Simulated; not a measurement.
**Debugging a calculation of Ge$_{2}$Pt**

Intended: Ge$_{2}$Pt, PBE, plane waves and PAW. The input:

```yaml
crystal:
  lattice:
    - [5.779, 0.0, 0.0]
    - [0.0, 6.197, 0.0]
    - [0.0, 0.0, 2.914]
  atoms:
    - { symbol: Ge, position: [0.17, 0.625, 0.0] }
    - { symbol: Ge, position: [0.83, 0.375, 0.0] }
    - { symbol: Ge, position: [0.33, 0.125, 0.5] }
    - { symbol: Ge, position: [0.67, 0.875, 0.5] }
    - { symbol: Pt, position: [0.0, 0.0, 0.0] }
    - { symbol: Pt, position: [0.5, 0.5, 0.5] }
basis:
  ecutwfc: 420
kpoints:
  mp_grid: { grid: [6, 6, 12] }
hamiltonian:
  xc: pbe
scf:
  occupations: { method: gaussian, width: 0.1 }
output:
  forces: true
  stress: true
  eigenvalues: true
magnetization:
  spin_orbit: true
```

Command:

```bash
dft run input.yaml --threads 1 --pin off --max-ram 2560MiB --backend cpu --events-out ev --progress --plain --runs-dir out
```

The program printed:

```text
Error: inconsistent input (magnetization.spin_orbit, magnetization.noncollinear): true requires noncollinear: true — spin–orbit coupling acts on 2-spinor wavefunctions; set both flags
```

**Question.** Why did this happen?

**Answer.** The fault is spin-orbit coupling without non-collinear spin. The coupling acts on two-component spinors. The cure is the spin-orbit key removed, as no coupling was intended (to keep it, non-collinear spin must be switched on).

Mended input, as a difference:

```diff
-magnetization:
-  spin_orbit: true
```

With the mended input the run converges and gives a pressure of 6.47 GPa, a largest force of 0.350 eV/Å, no gap.

The mended run took 37 s on 1 thread of Intel(R) Xeon(R) Processor @ 2.70GHz (shared host), peak memory 0.69 GiB.